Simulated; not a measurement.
# SnO2 with carbon replacing Sn, one structure, two calculations

Cell: a supercell of SnO2 (space group Pnnm) built from a Materials Project structure (computed, not necessarily an observed phase), with the ions relaxed around the defect (PBE, within the symmetry of the start).

Space group P2/m (No. 10); a = 6.8270, b = 9.7227, c = 6.8270 Å, β = 90.93°.

```csv
site,Wyckoff,site symmetry,x,y,z
C,1d,2/m,0.5000,0.0000,0.0000
Sn2,2j,2,0.5000,0.3197,0.0000
Sn4,1c,2/m,0.0000,0.0000,0.5000
Sn5,2k,2,0.0000,0.3312,0.5000
Sn7,2i,2,0.0000,0.8415,0.0000
Sn9,1b,2/m,0.0000,0.5000,0.0000
Sn10,2l,2,0.5000,0.8394,0.5000
Sn12,1h,2/m,0.5000,0.5000,0.5000
O13,4o,1,0.6681,0.8714,0.0031
O15,2n,m,0.6929,0.5000,0.0017
O16,4o,1,0.1923,0.8330,0.5025
O18,2n,m,0.1919,0.5000,0.5010
O19,2m,m,0.5027,0.0000,0.6993
O20,4o,1,0.5024,0.3309,0.6945
O22,2m,m,0.0038,0.0000,0.1975
O23,4o,1,0.0006,0.3269,0.1895
```

One atom of each set is listed; the run and its k-mesh use a cell of 36 atoms with edges of 6.83, 6.83, 9.72 Å.

First run. The numbers come from a DFT calculation (PBE, plane waves and PAW, scalar-relativistic, 420 eV cutoff, Γ-centred 3×3×2 k-points, Fermi–Dirac smearing 0.01 eV).

```
site  V_zz (10²¹ V/m²)     η
   C              1.59  0.06
 Sn2             11.75  0.13
 Sn5             -7.16  0.10
 Sn7             15.47  0.58
 Sn9              9.00  0.14
Sn10             -5.66  0.11
Sn12              4.84  0.77
 O13             16.47  0.84
 O15            -12.52  0.01
 O16            -11.05  0.05
 O18            -11.17  0.14
 O19            -12.63  0.38
 O20            -11.30  0.39
 O23            -10.64  0.31
```

Second run. The same atoms and settings, except that the functional is r2SCAN and the cutoff is 500 eV.

(1) What does the second run give?

## Answers

(1) 

```csv
site,V_zz,η,change of V_zz
C,1.89,0.04,+0.30
Sn2,11.94,0.13,+0.19
Sn5,-7.16,0.15,0.00
Sn7,15.55,0.56,+0.08
Sn9,9.04,0.17,+0.04
Sn10,-5.55,0.15,+0.11
Sn12,4.71,0.82,-0.13
O13,17.40,0.82,+0.93
O15,-12.33,0.01,+0.19
O16,-10.87,0.04,+0.18
O18,-10.88,0.12,+0.29
O19,-13.62,0.36,-0.99
O20,-11.07,0.39,+0.23
O23,-10.41,0.33,+0.23
```

The largest change of V_zz is on O19, from -12.63 to -13.62. In per cent, |V_zz| changes by -3 to +2 on Sn, -3 to +8 on O (all sites that start above 2). The table leaves out 2 of the 16 sites, with |V_zz| up to 12.44; their tensors move by 0.12 at most along any direction. The statements above cover all sites. Isomer shifts (Sn against SnO₂, from the density at the nucleus and a line fitted to measured compounds for each functional; the lines scatter by about 0.1 mm/s, so smaller changes between functionals mean little): Sn2 0.33 → 0.28 mm/s; Sn5 0.12 → 0.10 mm/s; Sn7 0.30 → 0.26 mm/s; Sn9 0.19 → 0.16 mm/s; Sn10 0.18 → 0.16 mm/s, among others. The first run finds no gap above 0.1 eV, the second does.

The defect repeats with the cell of 36 atoms, so it feels its images: sites between two images don't show the values beside a lone defect, and zeros or small values of η there can come from the images' arrangement. O and Sn carry a gradient in the pure host already, so the values there aren't the defect's effect alone. The symmetry of the start holds C at 1.70 Å from its nearest O, well beyond a usual C–O bond (about 1.4 Å). This is probably a saddle point: let free, the atom would likely move off the site and bind to fewer neighbours, so the values at and beside it aren't those of the real defect. Without spin–orbit coupling (the program notes it for Sn) the gradients can shift by some per cent, and by up to a factor of two, as the program warns.
For the first run: The run isn't spin-polarised, and a state with spin may lie lower. The relaxation keeps the site symmetry 2/m of the start, so the impurity can't leave its site, and an angle of 180° at it is imposed, not found; a distortion that would localise the partly filled state isn't explored. The defect cell has no gap above 0.1 eV on its mesh, so the values can hang on the smearing and the k-mesh. The cell keeps the host's lattice, where the PBE pressure is -6 GPa.
For the second run: The relaxation keeps the site symmetry 2/m of the start, so the impurity can't leave its site, and an angle of 180° at it is imposed, not found; a start off the site could end lower. With these PAW files V_zz is typically within 2 to 3 % of all-electron values, but misses above 10 % occur on Sn. The cell keeps the host's lattice, where the r2SCAN pressure is -13 GPa.

Time and hardware: of two timed runs behind this (inputs of 36 atoms), the shorter took 3.6 min of wall time and the longer 8 min, on one thread of Arm Neoverse V1. Launch command: `dft run input.yaml --threads 1 --pin off --max-ram 3072MiB --backend cpu --events-out ev --progress --plain --runs-dir out`. The machines were shared, and the program was a development build.
